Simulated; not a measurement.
# Tl9SbTe6: the cell at several levels of theory

How does the equilibrium cell of Tl9SbTe6 (database structure) depend on the functional? It is relaxed with PBE-D3(BJ) and r2SCAN+rVV10.

Code: an electronic-structure code. PAW datasets, plane waves, zero pressure. (Simulation; spin polarisation is off.)

### 1 The structure to begin with

Space group I4 (No. 79), tetragonal; a = 8.945 Å, c = 13.500 Å in the conventional setting, 33.76 Å³ an atom. Around Tl lie 5 Te at 3.20–3.65 Å and 3 Tl at 3.54–3.66 Å; around Tl lie 3 Te at 3.19–3.52 Å and 2 Tl at 3.54–3.63 Å; around Tl lie 6 Te at 3.33–3.73 Å; around Sb lie 6 Te at 2.89–3.55 Å; around Te lie 1 Sb at 2.89 Å and 5 Tl at 3.60–3.73 Å.

Coordinates:

```
CELL_PARAMETERS angstrom
-4.47248 4.47248 6.75018
4.47248 -4.47248 6.75018
4.47248 4.47248 -6.75018
ATOMIC_POSITIONS crystal
Tl 0.79614 0.00677 0.50469
Tl 0.99132 0.47248 0.79507
Tl 0.99862 0.99862 0.00000
Tl 0.67740 0.19625 0.20493
Tl 0.50208 0.29145 0.49531
Tl 0.29145 0.79614 0.78936
Tl 0.47248 0.67740 0.48115
Tl 0.19625 0.99132 0.51885
Tl 0.00677 0.50208 0.21064
Sb 0.50836 0.50836 0.00000
Te 0.72207 0.72207 0.00000
Te 0.81174 0.64353 0.46948
Te 0.64353 0.17405 0.83179
Te 0.24558 0.24558 0.00000
Te 0.34227 0.81174 0.16821
Te 0.17405 0.34227 0.53052
```

### 2 Relaxing with PBE-D3(BJ)

The input, input.yaml:

```yaml
crystal:
  lattice:
    - [-4.4724842678, 4.4724842678, 6.7501816077]
    - [4.4724842678, -4.4724842678, 6.7501816077]
    - [4.4724842678, 4.4724842678, -6.7501816077]
  atoms:
    - { symbol: Tl, position: [0.79613922, 0.00677447, 0.50469072] }
    - { symbol: Tl, position: [0.99132259, 0.47247717, 0.79507249] }
    - { symbol: Tl, position: [0.99861932, 0.99861932, 0.0] }
    - { symbol: Tl, position: [0.67740468, 0.1962501, 0.20492751] }
    - { symbol: Tl, position: [0.50208375, 0.2914485, 0.49530928] }
    - { symbol: Tl, position: [0.2914485, 0.79613922, 0.78936475] }
    - { symbol: Tl, position: [0.47247717, 0.67740468, 0.48115458] }
    - { symbol: Tl, position: [0.1962501, 0.99132259, 0.51884542] }
    - { symbol: Tl, position: [0.00677447, 0.50208375, 0.21063525] }
    - { symbol: Sb, position: [0.50836344, 0.50836344, 0.0] }
    - { symbol: Te, position: [0.72206868, 0.72206868, 0.0] }
    - { symbol: Te, position: [0.8117424, 0.64352755, 0.46947568] }
    - { symbol: Te, position: [0.64352755, 0.17405187, 0.83178515] }
    - { symbol: Te, position: [0.24558474, 0.24558474, 0.0] }
    - { symbol: Te, position: [0.34226672, 0.8117424, 0.16821485] }
    - { symbol: Te, position: [0.17405187, 0.34226672, 0.53052432] }
kpoints:
  mp_grid: { grid: [4, 4, 4] }
hamiltonian:
  xc: pbe
  dispersion: d3bj
scf:
  occupations: { method: fermi_dirac, width: 0.02 }
relax:
  f_tol: 0.005
  cell: {}
```

The log of the run:

```text
Engine: dft, x86_64-unknown-linux-gnu
Pseudopotentials: kind: paw
Pseudopotential: Tl, paw, valence charge 13, recommended cutoff 420 eV (normal), Tl.paw
Pseudopotential: Sb, paw, valence charge 15, recommended cutoff 420 eV (normal), Sb.paw
Pseudopotential: Te, paw, valence charge 16, recommended cutoff 420 eV (normal), Te.paw
Functional definition: PBE
  parameter kappa = 0.804
  parameter beta = 0.06672455060314922
  exchange = pbe_x(kappa = kappa, mu = beta*pi^2/3)
  correlation = pbe_c(beta = beta)
Crystal: 16 atoms, lattice volume = 540.099 Å³
Basis set: ecut = 420 eV, 10531 PW (Γ), exchange–correlation on 128×128×128 points (8 copies of the dense FFT grid, shifted against one another)
Bands: 137, of which v1, the nominal top of the filled ones, is band 114 counted from 1 (113 counted from 0)
Symmetry: 4 space group operations
Space group: I4 (ITA 79), of the structure as read, at distance tolerance 8.1e-5 Å
k-points: 14 of 64 (time reversal used)
Non-local potential: Tl, projectors of the file, l = 0: 2, l = 1: 2, l = 2: 2, l = 3: 1
Non-local potential: Sb, projectors of the file, l = 0: 2, l = 1: 2, l = 2: 2, l = 3: 2
Non-local potential: Te, projectors of the file, l = 0: 2, l = 1: 2, l = 2: 2, l = 3: 2
PAW form: soft (Blöchl's): semilocal exchange-correlation on the pseudo side does not see the compensation charge
PAW one-centre angular grid: Tl, 590 points (default); XC on 64 Gauss nodes
PAW one-centre angular grid: Sb, 590 points (default); XC on 64 Gauss nodes
PAW one-centre angular grid: Te, 590 points (default); XC on 64 Gauss nodes
Initial density: superposition of atomic densities (neutral atoms: chi_scale 0, normalization atom), corrected by the library's trained network
Initial wavefunctions: pseudopotential atomic-orbital guess
Functional: x = pbe(κ = 0.804, μ = 0.2195149727645171), c = pbe(β = 0.06672455060314922)
SCF iter   1: F=—  HF=-151371.747104 eV  |F-HF|=—  |Δ(HF+E_count)|=         —  Δρ=1.44e-3  dr2=3.31e-2  ethr=1.77e-3  ⟨swp⟩=6.9  Hψ=7596  notcnv=0  defer=16
preconditioner: auto → Resta (q_TF=auto, 2.363 Å⁻¹)  ε∞=4.2  [insulator: Δε(μ)=0.613 eV  Ē_g=11.196 eV  σ=0.020 eV  W_gap=1.00  n_scr=120 (ndim 8)  ℏωp=20.1 eV  f_vac=0.001  D(μ)=0.00/eV (n_scr^D=0)  ε∞_Penn≈4.2]
SCF iter   2: F=—  HF=-151371.728944 eV  |F-HF|=—  |Δ(HF+E_count)|=   1.82e-2  Δρ=6.78e-4  dr2=3.91e-3  ethr=1.45e-5  ⟨swp⟩=2.8  Hψ=3510  notcnv=0  defer=233
SCF iter   3: F=—  HF=-151371.730670 eV  |F-HF|=—  |Δ(HF+E_count)|=   1.73e-3  Δρ=2.36e-4  dr2=2.99e-4  ethr=1.71e-6  ⟨swp⟩=2.4  Hψ=2838  notcnv=0  defer=233
SCF iter   4: F=—  HF=-151371.729529 eV  |F-HF|=—  |Δ(HF+E_count)|=   1.14e-3  Δρ=7.48e-5  dr2=3.32e-5  ethr=1.31e-7  ⟨swp⟩=2.0  Hψ=2856  notcnv=0  defer=233
SCF iter   5: F=—  HF=-151371.731067 eV  |F-HF|=—  |Δ(HF+E_count)|=   1.54e-3  Δρ=1.73e-5  dr2=2.13e-6  ethr=1.46e-8  ⟨swp⟩=2.0  Hψ=2791  notcnv=0  defer=233
SCF iter   6: F=—  HF=-151371.731068 eV  |F-HF|=—  |Δ(HF+E_count)|=   1.29e-6  Δρ=5.07e-6  dr2=1.97e-7  ethr=9.33e-10  ⟨swp⟩=2.0  Hψ=3281  notcnv=0  defer=233
SCF iter   7: F=-151371.731068 eV  HF=-151371.731068 eV  |F-HF|=2.09e-8  |Δ(HF+E_count)|=   9.84e-8  Δρ=1.55e-6  dr2=3.77e-8  ethr=4.39e-11  ⟨swp⟩=5.0  Hψ=6465  notcnv=0
WARN: dispersion: an atom stands within reach of a switch of its C6 between two reference coordination numbers of its element: through that C6 alone, e_disp changes by 0.025 eV or more while the distances to its neighbours run over a stretch of 0.05 Å that contains this geometry (sites counted from 0 in the run's list of atoms or, in a supercell that it derives, in that cell's: here a list of 16) — site 2 (Tl): coordination number 2.842 (about 2.45 to 3.24 with every neighbour 0.05 Å farther or nearer), switch near 2.436 between the references 2.942 (weight 0.96) and 1.930 (weight 0.04), e_disp changing by some 0.03 eV. This is how the published method behaves, and the energy and the forces stay consistent. Where you compare this geometry's total energy with another's, compare their components.e_disp too, and, where the geometries are yours to choose, keep both on one side of the switch, which a site's coordination number tells: a relaxation that ends in reach of it can search the other side under relax.adjacent_minimum: search, except where no move that the cell, the constraints and the symmetry allow carries the atom there
SCF 1 converged in 7 iterations: F = -151371.731068 eV  dr2 = 3.77e-8
relax step   1: F+E_penalty+E_count = -151371.73106800 eV  Δ(F+E_penalty+E_count) = +0.000e0 eV  max|allowed force component| = 1.289e-1 eV/Å  Δτ_max = 0.0000 Å  P = -1.029 GPa  Ω = 540.099 Å³  (7 SCF iters, dr2 threshold 1.00e-7 eV, accepted)
[... from here on, the SCF cycles and remarks between the steps are left out ...]
relax step   2: F+E_penalty+E_count = -151371.82911429 eV  Δ(F+E_penalty+E_count) = -9.805e-2 eV  max|allowed force component| = 1.418e-1 eV/Å  Δτ_max = 0.0372 Å  P = -0.265 GPa  Ω = 521.743 Å³  energy of the carried Pulay correction = +3.783e-3 eV  (6 SCF iters, dr2 threshold 1.60e-6 eV, accepted)
relax step   3: F+E_penalty+E_count = -151371.86050160 eV  Δ(F+E_penalty+E_count) = -3.139e-2 eV  max|allowed force component| = 1.344e-1 eV/Å  Δτ_max = 0.0502 Å  P = +0.170 GPa  Ω = 508.262 Å³  energy of the carried Pulay correction = +6.706e-3 eV  (6 SCF iters, dr2 threshold 1.26e-6 eV, accepted)
relax step   4: F+E_penalty+E_count = -151371.85418433 eV  Δ(F+E_penalty+E_count) = +6.317e-3 eV  max|allowed force component| = 1.812e-1 eV/Å  Δτ_max = 0.1130 Å  P = +0.394 GPa  Ω = 506.502 Å³  energy of the carried Pulay correction = +7.097e-3 eV  (6 SCF iters, dr2 threshold 1.13e-6 eV, rejected (line search))
relax step   5: F+E_penalty+E_count = -151371.87954968 eV  Δ(F+E_penalty+E_count) = -1.905e-2 eV  max|allowed force component| = 5.558e-2 eV/Å  Δτ_max = 0.0550 Å  P = -0.030 GPa  Ω = 510.514 Å³  energy of the carried Pulay correction = +6.209e-3 eV  (9 SCF iters, accepted)
relax step   6: F+E_penalty+E_count = -151371.89009239 eV  Δ(F+E_penalty+E_count) = -1.054e-2 eV  max|allowed force component| = 1.259e-2 eV/Å  Δτ_max = 0.0796 Å  P = -0.034 GPa  Ω = 509.003 Å³  energy of the carried Pulay correction = +6.542e-3 eV  (7 SCF iters, dr2 threshold 1.93e-7 eV, accepted)
relax step   7: F+E_penalty+E_count = -151371.89095213 eV  Δ(F+E_penalty+E_count) = -8.597e-4 eV  max|allowed force component| = 6.088e-3 eV/Å  Δτ_max = 0.0178 Å  P = +0.006 GPa  Ω = 508.154 Å³  energy of the carried Pulay correction = +6.730e-3 eV  (6 SCF iters, dr2 threshold 1.83e-8 eV, accepted)
relax step   8: F+E_penalty+E_count = -151371.89099459 eV  Δ(F+E_penalty+E_count) = -4.246e-5 eV  max|allowed force component| = 1.129e-3 eV/Å  Δτ_max = 0.0044 Å  P = -0.001 GPa  Ω = 508.196 Å³  energy of the carried Pulay correction = +6.721e-3 eV  (6 SCF iters, dr2 threshold 2.32e-9 eV, accepted)
relax step   9: F+E_penalty+E_count = -151371.88445977 eV  Δ(F+E_penalty+E_count) = +6.535e-3 eV  max|allowed force component| = 1.199e-3 eV/Å  Δτ_max = 0.0000 Å  P = -0.005 GPa  Ω = 508.196 Å³  stress off target by 6.56e-3 GPa  SCF on the basis re-selected at this cell (its energy is not comparable with the rows above)  (5 SCF iters)
basis re-selected at this cell: Δ(F+E_penalty+E_count) = +6.535e-3 eV, ΔP = -0.003 GPa vs the last step (what re-selecting the basis moved, of the pressure what is left beyond the Pulay correction that the steps carried, after the strain that the cell walked since its last selection, with what the two solves' SCF thresholds leave and, on support functions, any second-order correction that the steps lacked; it is no measure of the basis error at this ecutwfc). This SCF's stress stands 6.56e-3 GPa from its target on what of the cell is left free (relax.cell.stress_tol is 5.00e-2 GPa) and its largest allowed force component is 1.20e-3 eV/Å (relax.f_tol is 5.00e-3 eV/Å): within both
SCF converged after 5 iterations
Free energy (F): -151371.884460 eV
Harris-Foulkes:  -151371.884460 eV  (|F-HF|=5.82e-11)
Internal energy: -151371.884460 eV  (E = F + TS)
E sigma→0 (E₀):  -151371.884460 eV
Entropy (-TS):   -0.000000 eV (-0.000 meV/atom)
Fermi energy:    9.107900 eV
--- Per-component energies (eV) ---
  E_band       = -1741.962982
  E_kinetic    = 4284.821262
  E_local      = -17407.564568  (includes V_loc(G=0)·N_el)
  E_nonlocal   = 1357.550319
  E_hartree    = 8618.883440
  E_xc         = -2964.942317
  E_vxc        = -2003.899490  (∫ρ·V_xc dr)
  E_paw        = -124015.375880  (= ΣΔE_a)
  E_vpaw       = -5210.637688  (= ΣTr[D̂ρ^β])
  E_aug_tail   = -0.000836  (compensation charges beyond the density's cutoff)
  E_ewald      = -21239.325220
  E_disp       = -5.930659  (pairwise vdW)
  E_smearing   = -0.000000  (= −TS)
  E_closure    = 0.000000  (closes the sum)
  Σ components = -151371.884460   (vs F -151371.884460, Δ=0.00e0)
--- Forces (eV/Å), atoms counted from 1 ---
  atom   1  Tl    -0.00045853     0.00026548     0.00001807
  atom   2  Tl     0.00037571     0.00025260    -0.00000565
  atom   3  Tl     0.00000000    -0.00000000    -0.00006081
  atom   4  Tl    -0.00037571    -0.00025260    -0.00000565
  atom   5  Tl     0.00045853    -0.00026548     0.00001807
  atom   6  Tl     0.00026548     0.00045853     0.00001807
  atom   7  Tl    -0.00025260     0.00037571    -0.00000565
  atom   8  Tl     0.00025260    -0.00037571    -0.00000565
  atom   9  Tl    -0.00026548    -0.00045853     0.00001807
  atom  10  Sb    -0.00000000     0.00000000    -0.00048020
  atom  11  Te     0.00000000    -0.00000000     0.00119891
  atom  12  Te     0.00020635    -0.00018566    -0.00006503
  atom  13  Te     0.00018566     0.00020635    -0.00006503
  atom  14  Te    -0.00000000     0.00000000    -0.00044763
  atom  15  Te    -0.00018566    -0.00020635    -0.00006503
  atom  16  Te    -0.00020635     0.00018566    -0.00006503
  max |Σ_I F_I| component: 2.00e-7 eV/Å
--- Stress (GPa, compression-positive) ---
       -0.004089      -0.000000      -0.000000
        0.000000      -0.004089      -0.000000
       -0.000000      -0.000000      -0.006562
  P = ⅓ Tr σ = -0.0049 GPa (-0.049 kbar)
--- Band table (eV; the first three rows and the last of 14) ---
  k-point 0: bands = ["-27.4127", "-27.4126", "-27.4125", "-27.4125", "-27.4036", "-27.4029", "-27.4027", "-27.4027", "-27.3922", "-27.3921", "-27.3921", "-27.3920", "-27.3617", "-27.3616", "-27.3614", "-27.3614", "-27.3580", "-27.3577", "-27.3571", "-27.3571", "-27.1873", "-27.1851", "-27.1678", "-27.1678", "-27.1658", "-27.1658", "-27.1165", "-27.1163", "-27.1151", "-27.1148", "-20.5465", "-20.5438", "-20.5316", "-20.5316", "-20.5251", "-2.9037", "-2.6127", "-2.5041", "-2.5041", "-2.4508", "-2.3675", "-2.3307", "-2.3207", "-2.3011", "-2.2955", "-2.2955", "-2.2767", "-2.2767", "-2.2745", "-2.2572", "-2.2175", "-2.2103", "-2.2068", "-2.2028", "-2.1884", "-2.1884", "-2.1649", "-2.1649", "-2.1573", "-2.1573", "-2.1535", "-2.1351", "-2.1144", "-2.1144", "-2.1135", "-2.1064", "-2.0928", "-2.0839", "-2.0839", "-2.0712", "-2.0673", "-2.0565", "-2.0565", "-2.0434", "-2.0142", "-2.0117", "-1.9990", "-1.9990", "-1.9906", "-1.9906", "-1.9789", "-1.2665", "-1.2665", "-1.2223", "-1.0630", "-1.0426", "0.0288", "2.6289", "2.6580", "2.7443", "2.7443", "2.8733", "3.1322", "3.3099", "3.3099", "3.3506", "6.1627", "6.2005", "6.2005", "6.5871", "6.7537", "6.9746", "6.9746", "7.1725", "7.5018", "7.6120", "7.6120", "7.9113", "8.1957", "8.1957", "8.2403", "8.2403", "8.5944", "8.8005", "9.6174", "10.0303", "10.0303", "10.1838", "10.3110", "10.5923", "11.0733", "11.0739", "11.0739", "11.1883", "11.2657", "11.2951", "11.2951", "11.8481", "12.2705", "12.2705", "12.5707", "12.5707", "12.6722", "13.4374", "13.6696", "13.9475", "13.9743"]
[... 3 lines left out ...]
--- Relaxed structure (8 steps of the walk, 7 accepted, 1 SCFs on fresh bases) ---
  F+E_penalty+E_count = -151371.88445977 eV   max|allowed force component| = 1.199e-3 eV/Å   (the final SCF, on the basis selected at the relaxed cell)
  cell:  # Å, volume = 508.1958 Å³
    - [-4.402028900739259, 4.402028900739259, 6.5563978311413305]
    - [4.402028900739259, -4.402028900739259, 6.5563978311413305]
    - [4.402028900739259, 4.402028900739259, -6.5563978311413305]
  atoms:
    - { symbol: Tl, position: [0.8042494433918389, 0.011177413973669476, 0.5114507125955627] }
    - { symbol: Tl, position: [0.9739120195583433, 0.48524505587747535, 0.7931057651167324] }
    - { symbol: Tl, position: [0.9925280428898304, 0.9925280428898304, -2.8786911316735276e-20] }
    - { symbol: Tl, position: [0.6921392907607431, 0.18080625444161097, 0.2068942348832678] }
    - { symbol: Tl, position: [0.4997267013781069, 0.29279873079627616, 0.48854928740443737] }
    - { symbol: Tl, position: [0.29279873079627605, 0.8042494433918389, 0.7930720294181693] }
    - { symbol: Tl, position: [0.48524505587747535, 0.6921392907607431, 0.5113330363191322] }
    - { symbol: Tl, position: [0.1808062544416109, 0.9739120195583433, 0.4886669636808679] }
    - { symbol: Tl, position: [0.011177413973669392, 0.4997267013781068, 0.20692797058183068] }
    - { symbol: Sb, position: [0.49259432231130446, 0.49259432231130446, -2.878691131673578e-20] }
    - { symbol: Te, position: [0.7296262832772097, 0.7296262832772097, -2.878691131673595e-20] }
    - { symbol: Te, position: [0.8167378857675276, 0.640949786159898, 0.4726677053262933] }
    - { symbol: Te, position: [0.6409497861598981, 0.16828208083360482, 0.8242119003923705] }
    - { symbol: Te, position: [0.25528170814132717, 0.25528170814132717, -2.878691131673589e-20] }
    - { symbol: Te, position: [0.3440701804412343, 0.8167378857675276, 0.1757880996076295] }
    - { symbol: Te, position: [0.1682820808336048, 0.3440701804412342, 0.5273322946737067] }
```

It took 74 s on 1 × NVIDIA H100 80GB HBM3 with 2 threads of AMD EPYC 7R13 (Zen 3), shared host; peak host memory 1.3 GiB.

Step by step:

| step | energy change (meV/atom) | largest force (eV/Å) | pressure (GPa) | volume (Å³/atom) |
| --- | --- | --- | --- | --- |
| 1 | 0.0 | 0.1289 | -1.03 | 33.756 |
| 2 | -6.1 | 0.1418 | -0.26 | 32.609 |
| 3 | -8.1 | 0.1344 | 0.17 | 31.766 |
| 4* | -7.7 | 0.1812 | 0.39 | 31.656 |
| 5 | -9.3 | 0.0556 | -0.03 | 31.907 |
| 6 | -9.9 | 0.0126 | -0.03 | 31.813 |
| 7 | -10.0 | 0.0061 | 0.01 | 31.760 |
| 8 | -10.0 | 0.0011 | 0.00 | 31.762 |
| 9 | -9.6 | 0.0012 | 0.00 | 31.762 |

A star marks a trial step that the optimiser took back.

Step 9 solves the same cell on a plane-wave basis chosen anew, so the energy can jump there without a move.

The table lists every geometry solved, with passes on a fresh basis, whose energies don't compare exactly with the rows above.

```
                       before   after   change
     volume (Å³/atom)  33.756  31.762  -5.91 %
shortest distance (Å)   2.885   3.108  +7.73 %
          space group      I4    I4/m  changed
```

(Continued in part 2 of 2.)
